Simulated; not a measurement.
## TeRh

The cell (4 atoms) is TeRh as an experimental structure (space group P6_3/mmc). Source: COD entry 4124647; the sample's temperature and pressure aren't taken into account, and it need not be the stable phase.

```yaml
crystal:
  lattice:
    - [3.99000, 0.00000, 0.00000]
    - [-1.99500, 3.45544, 0.00000]
    - [0.00000, 0.00000, 5.66000]
  atoms:
    - { symbol: Te, position: [0.33333, 0.66667, 0.25000] }
    - { symbol: Te, position: [0.66667, 0.33333, 0.75000] }
    - { symbol: Rh, position: [0.00000, 0.00000, 0.00000] }
    - { symbol: Rh, position: [0.00000, 0.00000, 0.50000] }
```

Numbers behind element symbols give the atom's place in this list.

Level of theory: DFT, PBE, PAW, plane waves, scalar-relativistic.

* Plane-wave cutoff: 420 eV
* k-point mesh: 6×6×4 (Γ-centred)
* Occupations: Fermi–Dirac smearing, 0.1 eV

“Lowest” means lowest among the runs made in this cell.

Question: The cell was converged 11 times from various starts and settings. Describe the lowest state found.

Answer: Non-magnetic, no gap on the k-mesh.

Time and hardware: the run behind this (4 atoms in its input) took 6.8 s on 2 threads (processor not recorded). The program was a development build.
